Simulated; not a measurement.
# BeF2 with Br replacing F: Gradients around a point defect

Defect: Br replacing F, neutral cell, 36 atoms; a supercell of BeF2 (space group I-43m) built from a COD entry, with the ions relaxed around the defect (PBE).

Space group Cm (No. 8); a = 12.0629, b = 12.0629, c = 8.5297 Å.

```
site  Wyckoff  site symmetry       x       y       z
 Be1       4b              1  0.3712  0.1272  0.9737
 Be2       4b              1  0.3843  0.6256  0.4787
 Be3       4b              1  0.1224  0.1553  0.5188
 Be4       4b              1  0.6202  0.1225  0.0206
 Be9       4b              1  0.2468  0.7657  0.2489
Be10       4b              1  0.2545  0.2885  0.7505
  Br       2a              m  0.1334  0.0000  0.6596
 F14       2a              m  0.6272  0.0000  0.0814
 F15       4b              1  0.5015  0.3196  0.4706
 F16       4b              1  0.4991  0.8514  0.9671
 F17       2a              m  0.3475  0.0000  0.9609
 F18       2a              m  0.8929  0.0000  0.4423
 F21       4b              1  0.3252  0.8285  0.1340
 F22       4b              1  0.3368  0.3565  0.6475
 F23       4b              1  0.3152  0.8101  0.8335
 F24       4b              1  0.8114  0.8216  0.3476
 F25       4b              1  0.1946  0.1497  0.3682
 F26       4b              1  0.7007  0.1357  0.8777
 F27       4b              1  0.6536  0.2049  0.1542
 F28       4b              1  0.6619  0.7454  0.6362
```

One atom of each set is listed; the run and its k-mesh use a cell of 36 atoms with edges of 8.53, 8.53, 8.53 Å.

The numbers come from a DFT calculation (PBE, plane waves and PAW, scalar-relativistic, 420 eV cutoff, Γ-centred 2×2×2 k-points, Fermi–Dirac smearing 0.01 eV).

C_Q = eQV_zz/h, which is 24.18 MHz for Q = 1 b and V_zz = 10²¹ V/m²; η = (V_xx − V_yy)/V_zz.

Moments used: Q(79Br) = 308.7 mb; Q(9Be) = 52.88 mb. A dash for C_Q marks nuclei without such a moment.

The last gradient column comes from a run on the pure host: its own cell of 18 atoms at the same lattice, PBE, 4×4×4 k-points, ions relaxed with PBE. Small differences can come from the two k-meshes.

Problem. List the sites by distance from the defect with their parameters.

Solution. The run is not spin-polarised.

```json
{"site": "Br", "atoms alike": "1", "distance (Å)": "0.00", "V_zz (10²¹ V/m²)": "-19.78", "η": "0.92", "C_Q (MHz)": "-148", "V_zz (η) in the pure host": "F 11.08 (0.13)"}
{"site": "Be3", "atoms alike": "2", "distance (Å)": "2.23", "V_zz (10²¹ V/m²)": "0.20", "η": "0.12", "C_Q (MHz)": "0.261", "V_zz (η) in the pure host": "-0.048 (0.00)"}
{"site": "F28", "atoms alike": "2", "distance (Å)": "2.99", "V_zz (10²¹ V/m²)": "10.93", "η": "0.16", "C_Q (MHz)": "–", "V_zz (η) in the pure host": "11.08 (0.13)"}
{"site": "F15", "atoms alike": "2", "distance (Å)": "3.14", "V_zz (10²¹ V/m²)": "10.15", "η": "0.33", "C_Q (MHz)": "–", "V_zz (η) in the pure host": "11.08 (0.13)"}
{"site": "F25", "atoms alike": "2", "distance (Å)": "3.16", "V_zz (10²¹ V/m²)": "10.46", "η": "0.27", "C_Q (MHz)": "–", "V_zz (η) in the pure host": "11.08 (0.13)"}
{"site": "F18", "atoms alike": "1", "distance (Å)": "3.44", "V_zz (10²¹ V/m²)": "11.37", "η": "0.10", "C_Q (MHz)": "–", "V_zz (η) in the pure host": "11.08 (0.13)"}
{"site": "F23", "atoms alike": "2", "distance (Å)": "3.50", "V_zz (10²¹ V/m²)": "11.70", "η": "0.07", "C_Q (MHz)": "–", "V_zz (η) in the pure host": "11.08 (0.13)"}
{"site": "F17", "atoms alike": "1", "distance (Å)": "3.64", "V_zz (10²¹ V/m²)": "11.81", "η": "0.07", "C_Q (MHz)": "–", "V_zz (η) in the pure host": "11.08 (0.13)"}
{"site": "Be2", "atoms alike": "2", "distance (Å)": "3.70", "V_zz (10²¹ V/m²)": "0.020", "η": "0.79", "C_Q (MHz)": "0.025", "V_zz (η) in the pure host": "-0.048 (0.00)"}
{"site": "F22", "atoms alike": "2", "distance (Å)": "3.98", "V_zz (10²¹ V/m²)": "10.89", "η": "0.17", "C_Q (MHz)": "–", "V_zz (η) in the pure host": "11.08 (0.13)"}
{"site": "Be4", "atoms alike": "2", "distance (Å)": "5.50", "V_zz (10²¹ V/m²)": "-0.051", "η": "0.45", "C_Q (MHz)": "-0.065", "V_zz (η) in the pure host": "-0.048 (0.00)"}
{"site": "F14", "atoms alike": "1", "distance (Å)": "6.96", "V_zz (10²¹ V/m²)": "10.52", "η": "0.21", "C_Q (MHz)": "–", "V_zz (η) in the pure host": "11.08 (0.13)"}
```

The nearest sites are listed, then the nearest (where missing) and the farthest of each element, and those where the tensor moves most: 12 of 20 sites, with |V_zz| up to 11.69 on the others.

Against the pure host, among the host's own atoms, the gradient tensor moves most on F22 at 3.98 Å, by 3.70 along its most changed direction (V_zz from 11.08 to 10.89); on F14, the farthest listed (6.96 Å), it moves by 1.20.

The impurity has 2 Be at 2.23 Å, angle 114°. It stands 1.1 Å off the host's site.

The defect repeats with the cell of 36 atoms, so it feels its images. F14 lies about as near to a second image as to the first, so V_zz and η there (zeros too) aren't those beside a lone defect. The relaxation keeps the site symmetry m of the start, so the impurity can move only within its mirror plane; a start off the site could end lower. Where η is near 1 the sign of V_zz means little.

Cost: of two timed runs behind this (inputs of 18 to 36 atoms), the shorter took 19 s of wall time and the longer 5.5 min, on 1 to 4 threads of Arm Neoverse V1. Launch command of the longer: `dft run input.yaml --threads 1 --pin off --max-ram 3072MiB --backend cpu --events-out ev --progress --plain --runs-dir out`. The machines were shared, so the times are rough. The program was a development build.
